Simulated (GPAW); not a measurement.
Here is a GPAW 26.7.0 calculation.

run.py

```python
from ase import Atoms
from ase.filters import FrechetCellFilter
from ase.io import write
from ase.optimize import BFGS
from ase.units import GPa
from gpaw import GPAW, PW, setup_paths

setup_paths.insert(0, '.')

atoms = Atoms(['Pd', 'Pd', 'Pd', 'Ti'],
              cell=[[3.82, 0.0, 0.0],
                    [0.0, 3.82, 0.0],
                    [0.0, 0.0, 3.82]],
              scaled_positions=[[0.5, 0.5, 0.0],
                                [0.5, 0.0, 0.5],
                                [0.0, 0.5, 0.5],
                                [0.0, 0.0, 0.0]],
              pbc=True)

calc = GPAW(mode=PW(600),
            xc='PBEsol',
            kpts={'size': (6, 6, 6), 'gamma': True},
            occupations={'name': 'fermi-dirac', 'width': 0.05},
            nbands=52,
            convergence={'density': 1e-05, 'forces': 0.0001},
            maxiter=150,
            txt='gpaw.txt')
atoms.calc = calc
opt = BFGS(FrechetCellFilter(atoms, scalar_pressure=10 * GPa), trajectory='relax.traj', logfile='-')
done = opt.run(fmax=0.02, steps=60)
calc.write('gs.gpw')
write('result.traj', atoms)
print('Converged:', done)
print('Cell:', atoms.cell.cellpar().round(4))
print('Volume:', round(atoms.get_volume(), 4))
print(atoms.get_scaled_positions().round(5))
```

Potentials or basis: PAW data sets generated in the run's folder for this functional, pw.

Command:

```bash
$ gpaw-setup -f PBEsol Pd Ti
$ OMP_NUM_THREADS=1 python run.py
```

Predict the band gap on the k mesh.

none (metal or under the smearing width).

What does it give for the relaxed cell?

a = 3.814 Å, b = 3.814 Å, c = 3.814 Å, α = 90.00°, β = 90.00°, γ = 90.00°.

Estimate the space group after relaxing (to 0.05 Å).

Pm-3m (No. 221).

The path:
```csv
step,energy change (eV),largest force (eV/Å),pressure (GPa),volume (Å³)
1,0.0000,0.0000,8.80,55.74
2,0.0035,0.0000,9.08,55.68
3,0.0160,0.0000,10.01,55.48
```

Caveat: the real-space grid changes only in steps as the cell moves.

The PBEsol cell relaxation behind this (4 atoms in its input) took 2.4 min of wall time on one thread of Arm Neoverse V1. The host was shared, so the time is rough.
